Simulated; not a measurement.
Electrostatic potentials at the O nuclei in Na2Al2B2O7

Cell: a refined structure from the COD, ions relaxed with PBE at fixed cell.

Space group P-31c (No. 163); a = 4.8113, c = 15.2781 Å, γ = 120.00°.

```csv
site,Wyckoff,site symmetry,x,y,z
Na1,2b,-3..,0.0000,0.0000,0.0000
Na3,2a,3.2,0.0000,0.0000,0.2500
Al,4f,3..,0.3333,0.6667,0.6372
B,4f,3..,0.3333,0.6667,0.1024
O13,12i,1,0.9598,0.6121,0.8976
O25,2d,3.2,0.6667,0.3333,0.2500
```

One atom of each set is listed.

All values are calculated (DFT, PBE, plane waves and PAW, scalar-relativistic, 420 eV cutoff, Γ-centred 5×5×2 k-points, Fermi–Dirac smearing 0.02 eV), not measured.

The potential at a nucleus is that of all electrons and the other nuclei. A higher potential binds the core electrons more strongly, so differences between sites of one element are the initial-state part of core-level shifts.

(1) Rank the O sites by the potential at the nucleus, lowest first, and give each against the lowest.
A. O13: 1 B at 1.38 Å, 1 Al at 1.76 Å, angle 128°; also 2 Na at 2.37–2.87 Å
B. O25: 2 Al at 1.72 Å, angle 180°; also 3 Na at 2.78 Å

Results:

(1) B (0.00 V), A (0.57 V).

Run time: a run of the calculation behind this (26 atoms in its input) needed 56 s of wall time on one thread of Intel Xeon 6975P-C (Granite Rapids). Command: `dft run input.yaml --threads 1 --pin off --max-ram 3072MiB --backend cpu --events-out ev --progress --plain --runs-dir out`. The host was shared with other jobs. The program was a development build.
